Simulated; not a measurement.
CaZn₂P₂: do energies and stresses tell the same story?

The calculation used DFT LDA, scalar-relativistic, plane waves, PAW.

Cutoff 420 eV; k points 12×12×4 on the computed 5-atom cell (Γ-centred); Gaussian smearing, width 0.02 eV; no spin polarisation.

Relaxed cell: P-3m1, a = 3.940 Å, b = 3.940 Å, c = 6.642 Å, α = 90.00°, β = 90.00°, γ = 120.00°, 5 atoms in the primitive cell. Whether it is the stable form of this composition wasn't checked.

Energies at zero smearing and pressures from the stress tensor, at volumes with shape and atoms relaxed:
```json
{"V (Å³/atom)": "15.718", "E − E(first) (meV/atom)": "0.00", "P (GPa)": "13.41"}
{"V (Å³/atom)": "16.254", "E − E(first) (meV/atom)": "-37.66", "P (GPa)": "9.22"}
{"V (Å³/atom)": "16.790", "E − E(first) (meV/atom)": "-62.37", "P (GPa)": "5.65"}
{"V (Å³/atom)": "17.326", "E − E(first) (meV/atom)": "-76.02", "P (GPa)": "2.60"}
{"V (Å³/atom)": "17.862", "E − E(first) (meV/atom)": "-80.21", "P (GPa)": "-0.02"}
{"V (Å³/atom)": "18.398", "E − E(first) (meV/atom)": "-76.30", "P (GPa)": "-2.26"}
{"V (Å³/atom)": "18.933", "E − E(first) (meV/atom)": "-65.49", "P (GPa)": "-4.17"}
{"V (Å³/atom)": "19.648", "E − E(first) (meV/atom)": "-42.02", "P (GPa)": "-6.29"}
```

Problem. Check P = −dE/dV between neighbouring volumes, and get the bulk modulus from the pressures alone.

Solution. With 1 eV/Å³ = 160.2 GPa:
```csv
middle V (Å³/atom),−ΔE/ΔV (GPa),mean P (GPa)
15.986,11.261,11.316
16.522,7.389,7.437
17.058,4.080,4.124
17.594,1.252,1.290
18.130,-1.166,-1.136
18.665,-3.234,-3.210
19.291,-5.263,-5.226
```

The two differ by 0.06 GPa at most. The mean of two end pressures misses the average over a step by about ΔV² P″/12, up to 0.05 GPa here; with that taken off 0.00 GPa remains. Around V = 17.862 Å³/atom, the two neighbours give B = −V ΔP/ΔV = 17.862 × 4.85 / 1.072 = 80.9 GPa, against B0 = 80.4 GPa from the Birch–Murnaghan fit of the energies.

Cost: 9 runs of about 8.4 core-minutes in all, on Arm Neoverse V1 (shared hosts).